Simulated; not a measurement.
# KPO4H2 (Fdd2) by several functionals

All numbers come from an electronic-structure code. Calculated for a static, non-magnetic cell.

KPO4H2 (Fdd2) from a database structure, relaxed with r2SCAN. It is orthorhombic, Fdd2 (No. 43); a = 10.518 Å, b = 10.598 Å, c = 6.945 Å in the conventional setting, 12.10 Å³ an atom. K has 8 O at 2.79–2.94 Å; H has 2 O at 1.03–1.49 Å; P has 4 O at 1.51–1.58 Å; O has 1 H at 1.49 Å and 1 P at 1.51 Å and 2 K at 2.79–2.84 Å; O has 1 H at 1.03 Å and 1 P at 1.58 Å and 2 K at 2.84–2.94 Å.

```
K H P O
1.0
     0.00000    5.29921    3.47266
     5.25907    0.00000    3.47266
     5.25907    5.29921    0.00000
K H P O
2 4 2 8
Direct
  0.75308 0.75308 0.24692
  0.00308 0.00308 0.49692
  0.83937 0.40120 0.73073
  0.40120 0.83937 0.02869
  0.51927 0.22131 0.41063
  0.22131 0.51927 0.84880
  0.23362 0.23362 0.76638
  0.48362 0.48362 0.01638
  0.21775 0.51884 0.05002
  0.51884 0.21775 0.21340
  0.19998 0.03660 0.03225
  0.03660 0.19998 0.73116
  0.54056 0.70248 0.02750
  0.70248 0.54056 0.72945
  0.22250 0.52055 0.70944
  0.52055 0.22250 0.54752
```

On this one geometry the levels give:

| level | k mesh | gap (eV) | kind | edges | least direct gap (eV) |
| --- | --- | --- | --- | --- | --- |
| PBE | 6×6×6 | 5.69 | direct | Γ | 5.69 |
| r2SCAN | 6×6×6 | 6.28 | direct | Γ | 6.28 |
| HSE06 | 4×4×4 | 7.42 | indirect | T → Γ | 7.42 |
| PBE0 | 4×4×4 | 8.19 | indirect | T → Γ | 8.19 |

PBE: smearing of 0.02 eV; the others have fixed occupations.
Wave cutoffs: 420 eV, 500 eV (r2SCAN).

The HSE06 gap is indirect, 7.420 eV (T to Γ), below the direct gap of 7.423 eV at Γ. Least and direct gap differ so little that the kind isn't settled.

r2SCAN covers 34 % of the step from PBE to HSE06. Direct and least gap lie within 0.04 eV at some levels, so the kind of gap isn't settled.

The meshes of the hybrids are coarse, so their gaps aren't converged to the digits shown.

Wall-clock times with 16 atoms in the input: r2SCAN single point, 16 s; PBE band structure, 21 s; r2SCAN relaxation, 59 s; PBE relaxation, 78 s; HSE06 single point, 1.7 min; PBE0 single point, 1.9 min. They ran on one NVIDIA H100 GPU, with 2 threads of AMD EPYC 7R13 (Zen 3). This isn't a like-for-like benchmark. The hosts were shared, so the times are rough. The program was a development build.
